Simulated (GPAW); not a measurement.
Al2O3:

```
CELL_PARAMETERS angstrom
2.39880 1.38495 4.46271
-2.39880 1.38495 4.46271
0.00000 -2.76990 4.46271
ATOMIC_POSITIONS crystal
Al 0.69320 0.69320 0.69320
Al 0.30680 0.30680 0.30680
Al 0.50000 0.50000 0.50000
Al 0.00000 0.00000 0.00000
O 0.10797 0.39604 0.72036
O 0.27964 0.89203 0.60396
O 0.60396 0.27964 0.89203
O 0.39604 0.72036 0.10797
O 0.72036 0.10797 0.39604
O 0.89203 0.60396 0.27964
```

Measurements of this composition are mostly on another form, of space group No. 167.

Base run:

```yaml
Program: GPAW 26.7.0
Functional: revPBE
Potentials_or_basis: the program's PAW data sets (release 1.2.1) made for this functional
Cutoff: 800 eV
Basis: pw
k_mesh: 5 × 5 × 5
Occupations: fermi-dirac, width 0.05 eV
Spin: no spin polarisation
```

Its results: band gap on the k mesh 6.18 eV, indirect (least direct gap 6.19 eV); pressure 14.2 GPa; largest force 0.423 eV/Å.

Q: The run is repeated on the same cell with these changes: functional from revPBE to BLYP; potentials or basis from the program's PAW data sets (release 1.2.1) made for this functional to PAW data sets generated in the run's folder for this functional. What comes out?

A: Band gap on the k mesh 6.33 eV, indirect (least direct gap 6.35 eV); pressure 13.0 GPa; largest force 0.269 eV/Å.

Wall times with 10 atoms in the input: BLYP band structure, 4.2 min; revPBE band structure, 5.1 min. They ran on one thread of Arm Neoverse V2. Each time covers all that its run computed. The hosts were shared with other jobs.
